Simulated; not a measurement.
Mo under changes of volume

One of the cells (15.892 Å³/atom); the others are scaled copies at fixed shape and fractional positions:

```xyz
1
Lattice="-1.5838 1.5838 1.5838 1.5838 -1.5838 1.5838 1.5838 1.5838 -1.5838" Properties=species:S:1:pos:R:3 pbc="T T T"
Mo    0.0000    0.0000    0.0000
```

- Program: an electronic-structure code
- Functional: r2SCAN
- Potentials or basis: all-electron LAPW, inner shells corrected to Dirac's equation
- Cutoff: 249 eV (chosen from the basis error)
- Basis error allowed: 0.001 eV/atom
- k mesh: 12 × 12 × 12
- Occupations: fermi-dirac, width 0.15 eV
- Spin: no spin polarisation

```tsv
volume (Å³/atom)	energy over the lowest point (meV/atom)	pressure (GPa)
14.938	27.67	13.7
15.256	7.54	7.0
15.574	0.00	1.0
15.892	3.80	-4.3
16.209	?	?
16.527	40.86	-13.5
16.845	72.15	-17.4
```

Problem. What does the run at 16.209 Å³/atom give?

Solution. Energy over the lowest point 17.76 meV/atom; pressure -9.2 GPa.

Worked out: A Birch-Murnaghan fit of order 3 (a polynomial in V^(-2/3)) to the other rows has its minimum at 15.62 Å³/atom with B0 = V·E''(V) = 276 GPa and B' = 4.3. It gives 17.74 meV/atom at 16.209 Å³/atom, against the run's 17.76, and -dE/dV = -9.4 GPa, against -9.2.

Energies are extrapolated to zero smearing.

Timing: 7 timed runs behind this (r2SCAN single point) needed 7.9 to 11 s of wall time each (median 10 s), on one thread of Intel Xeon Platinum 8259CL (Skylake/Cascade Lake). Launch command: `dft run input.yaml --threads 1 --pin off --max-ram 2560MiB --backend cpu --events-out ev --progress --plain --runs-dir out`. The hosts were shared with other jobs. The program was a development build.
